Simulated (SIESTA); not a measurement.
## CrN under changes of volume

One of the cells (10.646 Å³/atom); the others are scaled copies at fixed shape and fractional positions:

```
CELL_PARAMETERS angstrom
0.00000 2.19986 2.19986
2.19986 0.00000 2.19986
2.19986 2.19986 0.00000
ATOMIC_POSITIONS crystal
Cr 0.75000 0.75000 0.75000
N 0.00000 0.00000 0.00000
```

The cell comes from a database or a generator and needn't be the stable form of this composition.

* Program: SIESTA 5.4.2
* Functional: LDA
* Potentials or basis: PseudoDojo 0.4 standard (LDA files)
* Basis: DZP (energy shift 0.003 Ry; two zetas on semicore shells)
* Grid cutoff: 800 Ry
* Energy shift: 0.003 Ry
* k mesh: 8 × 8 × 8
* Occupations: fermi-dirac, width 0.05 eV
* Spin: collinear spin, ferromagnetic start
* Starting moments: [3.0, 0.0] μB

```tsv
volume (Å³/atom)	energy over the lowest point (meV/atom)	pressure (GPa)	moment (μB per cell)
10.007	0.00	-4.2	1.44
10.220	8.05	-8.6	1.55
10.433	22.22	-12.9	1.62
10.646	?	?	?
10.859	65.96	-19.4	1.78
11.072	93.46	-22.0	1.88
11.285	124.10	-24.6	1.95
```

Problem. What does the run at 10.646 Å³/atom give?

Solution. Energy over the lowest point 41.87 meV/atom; pressure -16.4 GPa; moment 1.69 μB per cell.

Worked out: A Birch-Murnaghan fit of order 3 (a polynomial in V^(-2/3)) to the other rows has its minimum at 9.89 Å³/atom, just outside them, with B0 = V·E''(V) = 289 GPa and B' = 6.9. It gives 41.89 meV/atom at 10.646 Å³/atom, against the run's 41.87, and -dE/dV = -16.5 GPa, against -16.4. A parabola through the other rows of the moment, of slope 0.394 μB per Å³/atom there, gives 1.71 μB, against the run's 1.69.

Energies are extrapolated to zero smearing.

Caveats: the basis of atomic orbitals isn't converged, which shifts pressures, moduli and gaps; a cell with one magnetic atom can't hold antiferromagnetic order, which such compounds often take.

Time and hardware: 7 timed runs behind this (LDA single point; inputs of 2 atoms) took 2.2 to 2.8 min of wall time each (median 2.5 min), on one thread of Arm Neoverse V1. Launch command of the longest: `siesta < CrN.fdf > CrN.out 2>&1`. The hosts were shared with other jobs, which can slow a run.
